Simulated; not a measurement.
**Calculated ⁶⁷Zn NMR of the central transition for KZnPO₄**

Cell: a structure deposited in the COD, taken as it stands.

Space group Pna2_1 (No. 33); a = 8.7305, b = 9.1651, c = 5.3539 Å.

```csv
site,Wyckoff,site symmetry,x,y,z
K,4a,1,0.0027,0.1918,0.0000
Zn,4a,1,0.3246,0.0812,0.5164
P,4a,1,0.2046,0.4140,0.5260
O13,4a,1,0.2710,0.2720,0.4250
O17,4a,1,0.7200,0.5530,0.2840
O21,4a,1,0.0351,0.3960,0.5510
O25,4a,1,0.7500,0.4570,0.8620
```

One atom of each set is listed.

Method: Kohn–Sham DFT, PBE, plane waves and PAW, scalar-relativistic, 420 eV cutoff, Γ-centred 3×3×4 k-points, Fermi–Dirac smearing 0.02 eV.

⁶⁷Zn has I = 5/2 and Q = 122.0 mb (Pyykkö 2018); at 9.4 T its Larmor frequency is ν₀ = 25.1 MHz. Only the quadrupole interaction is simulated: positions count from each site's isotropic chemical shift, and shift anisotropy, dipolar and J coupling are left out.

Problem. Give C_Q, η, the quadrupolar product P_Q = |C_Q|(1 + η²/3)^½, the second-order isotropic shift and the breadth of the pattern (static powder) for each Zn site.

Solution. 

```json
{"site": "Zn", "first shell": "4 O at 1.86–1.99 Å; also 1 O at 3.25 Å", "C_Q (MHz)": "10.1", "η": "0.46", "P_Q (MHz)": "10.5", "δ_QIS (ppm)": "-1051", "breadth (kHz)": "181"}
```

δ_QIS = −(ν_Q²/30ν₀²)[I(I+1) − 3/4](1 + η²/3) × 10⁶ ppm with ν_Q = 3|C_Q|/[2I(2I−1)]; it falls as 1/B₀² in ppm, and the breadth as 1/B₀ in kHz.

The calculated pressure of 7 GPa (PBE) comes largely from the unrelaxed atoms: it is 0.1 GPa once they are relaxed in the same cell. The largest force is 1.7 eV/Å, so the atoms aren't at the calculated equilibrium and relaxing them would move these values.

Hardware: 1 thread of Arm Neoverse V2 (aarch64; 32 cores open to the job, memory cap 3.0 GiB, no GPU), a shared host with a load of 0.6 a core. Wall time 2.3 min, CPU time 2.3 min, peak memory 0.98 GiB.
